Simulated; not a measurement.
**Calculated gradients around a point defect for K2Te with Ca replacing K**

Defect: Ca replacing K, cell charge +1, 24 atoms; a supercell of K2Te (antifluorite type, Fm-3m) built from a structure deposited in the COD, with the ions relaxed around the defect (PBE).

```
Ca K Te
1.0
     0.00000    8.15200    8.15200
     8.15200    0.00000    8.15200
     8.15200    8.15200    0.00000
Ca K Te
1 15 8
Direct
  0.12500 0.12500 0.12500
  0.12902 0.12902 0.62098
  0.12902 0.62098 0.12902
  0.12902 0.62098 0.62098
  0.62098 0.12902 0.12902
  0.62098 0.12902 0.62098
  0.62098 0.62098 0.12902
  0.62500 0.62500 0.62500
  0.37500 0.37500 0.37500
  0.38078 0.38078 0.86922
  0.38078 0.86922 0.38078
  0.38078 0.86922 0.86922
  0.86922 0.38078 0.38078
  0.86922 0.38078 0.86922
  0.86922 0.86922 0.38078
  0.87500 0.87500 0.87500
  0.01026 0.01026 0.01026
  0.01026 0.01026 0.46921
  0.01026 0.46921 0.01026
  0.99954 0.50015 0.50015
  0.46921 0.01026 0.01026
  0.50015 0.99954 0.50015
  0.50015 0.50015 0.99954
  0.50015 0.50015 0.50015
```

Sites (sets of like atoms) are named by element and the number of their first atom in this list.

The defect sits at fractional position (0.1250, 0.1250, 0.1250).

The numbers come from a DFT calculation (PBE, plane waves and PAW, scalar-relativistic, 420 eV cutoff, Γ-centred 2×2×2 k-points, Fermi–Dirac smearing 0.01 eV, cell charge +1).

Conventions: |V_zz| ≥ |V_yy| ≥ |V_xx|, η = (V_xx − V_yy)/V_zz, C_Q = eQV_zz/h.

Moments used: Q(43Ca) = -40.80 mb; Q(39K) = 60.30 mb. A dash for C_Q marks nuclei without such a moment.

(1) List the sites by distance from the defect with their parameters.

Results:

(1) The run is not spin-polarised.

| site | atoms alike | distance (Å) | to the next image (Å) | V_zz (10²¹ V/m²) | η | C_Q (MHz) |
| --- | --- | --- | --- | --- | --- | --- |
| Ca | 1 | 0.00 | 11.53 | 0.00 | – | 0 |
| Te17 | 4 | 3.24 | 9.08 | 10.04 | 0.00 | – |
| K10 | 6 | 4.17 | 9.07 | 0.82 | 0.00 | 1.19 |
| K2 | 6 | 5.76 | 5.76 | -0.69 | 0.56 | -1.01 |
| Te20 | 4 | 6.76 | 6.76 | -0.016 | 0.00 | – |
| K9 | 1 | 7.06 | 7.06 | 0.00 | – | 0 |
| K8 | 1 | 8.15 | 8.15 | 0.00 | – | 0 |

The nearest sites are listed, then the nearest (where missing) and the farthest of each element: 7 of 8 sites.

In the pure host every site is cubic and has no gradient, so all of these come from the defect and its images; values under about 0.05 can also be noise of the relaxation.

The impurity has 4 Te at 3.24 Å.

The defect repeats with the cell of 24 atoms, so it feels its images. K2, Te20, K9 and K8 lie about as near to a second image as to the first, so V_zz and η there (zeros too) aren't those beside a lone defect. The relaxation keeps the site symmetry -43m of the start, so the impurity can't leave its site; a start off the site could end lower. A uniform background compensates the cell's charge. Without spin–orbit coupling the gradients at and beside Te can be off by some per cent, at some sites by more.

The relaxation (4 steps) took 1.8 min of wall time (1.8 min of CPU time) and 1.6 GiB at its peak, on 1 thread of Arm Neoverse V2 (aarch64; 8 cores open to the job, memory cap 3.0 GiB, no GPU), a shared host with a load of 0.2 a core.
